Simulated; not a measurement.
# LaZn: frozen-core PAW against all-electron methods

```
La Zn
1.0
     3.75622    0.00000    0.00000
     0.00000    3.75622    0.00000
     0.00000    0.00000    3.75622
La Zn
1 1
Cartesian
  0.0000 0.0000 0.0000
  1.8781 1.8781 1.8781
```

Atoms are numbered in the order listed.

Structure from Materials Project entry mp-2615 (possibly hypothetical), not relaxed further.

Spin–orbit coupling is left out, though it moves levels of the heavy atoms by tenths of an eV or more.

Levels of theory: DFT, PBE, PAW with the program's default frozen-core files, scalar-relativistic; DFT, PBE, all-electron PAW with datasets made for the crystal, scalar-relativistic; DFT, PBE, all-electron LAPW, scalar-relativistic.

For PAW: a Γ-centred 9×9×9 k mesh, Fermi–Dirac smearing of 0.08 eV, cutoff 420 eV, no spin polarisation. The crystal-made all-electron datasets (AE datasets) take a cutoff of 260 eV at this cell. LAPW targets a basis error of 0.5 meV/atom. The runs share mesh, smearing and spin set-up. Plane-wave (PAW) pressures include the program's estimate of the Pulay term.

Stress and pressure are positive in compression.

Levels count from the Fermi level.

| quantity | PAW | AE datasets | LAPW |
| --- | --- | --- | --- |
| pressure (GPa) | 0.42 | 0.44 | 0.44 |
| highest filled level at Γ (eV) | -0.392 | -0.393 | -0.393 |
| lowest empty level at Γ (eV) | ? | 1.702 | 1.702 |
| highest filled level at R (eV) | -1.606 | -1.607 | -1.607 |
| lowest empty level at R (eV) | ? | 1.870 | 1.871 |
| highest filled level at M (eV) | -4.201 | -4.202 | -4.202 |
| lowest empty level at M (eV) | 0.343 | 0.342 | 0.342 |

Question: What belongs in the row "lowest empty level at R (eV)", column "PAW"?

Answer: 1.849.

Question: Fill in "PAW" for the row "lowest empty level at Γ (eV)".

Answer: 1.684.

Time and hardware: 3 timed runs behind this (inputs of 2 atoms) took 13 to 14 s of wall time each, on one thread (processor not recorded). The program was a development build.
